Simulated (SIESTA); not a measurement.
Crystal: ThSb.

```
CELL_PARAMETERS angstrom
0.00000 3.15900 3.15900
3.15900 0.00000 3.15900
3.15900 3.15900 0.00000
ATOMIC_POSITIONS crystal
Th 0.00000 0.00000 0.00000
Sb 0.50000 0.50000 0.50000
```

```yaml
Program: SIESTA 5.4.2
Task: relaxation of cell and atoms
Functional: PBEsol
Potentials_or_basis: PseudoDojo 0.4 standard with unnamed-code NC actinides (PBE and PBEsol files)
Basis: DZP (energy shift 0.003 Ry; two zetas on semicore shells)
Grid_cutoff: 800 Ry
Energy_shift: 0.003 Ry
k_mesh: 5 × 5 × 5
Occupations: fermi-dirac, width 0.05 eV
Spin: no spin polarisation
```

At the start: pressure 4.1 GPa; volume 31.52 Å³/atom.

Q: Where does the relaxation end?

A: Over 4 steps the energy falls by 19.5 meV/atom and the volume is 32.98 Å³/atom (+4.6 %); space group Fm-3m (No. 225, to 0.05 Å).

Step by step:
```
step  energy change (eV)  largest force (eV/Å)  pressure (GPa)  volume (Å³)
   1              0.0000                0.0000            4.15        63.05
   2             -0.0365                0.0000            0.85        65.26
   3             -0.0089                0.0000           -3.27        68.90
   4             -0.0389                0.0000            0.03        65.97
```

Final structure:
```xyz
2
Lattice="0.0001 3.2071 3.2071 3.2071 0.0001 3.2071 3.2071 3.2071 0.0001" Properties=species:S:1:pos:R:3 pbc="T T T"
Th    0.0000    0.0000    0.0000
Sb    3.2071    3.2071    3.2071
```

Caveat: the potentials were made for another functional, which shifts forces and pressure; short orbitals over semicore shells can move pressures by several GPa; the basis of atomic orbitals isn't converged, which shifts pressures, moduli and gaps.

Time and hardware: the PBEsol cell relaxation behind this (2 atoms in its input) needed 4.3 min of wall time on one thread of Arm Neoverse V1. Command: `siesta < ThSb.fdf > ThSb.out 2>&1`. The host was shared, so the time is rough.
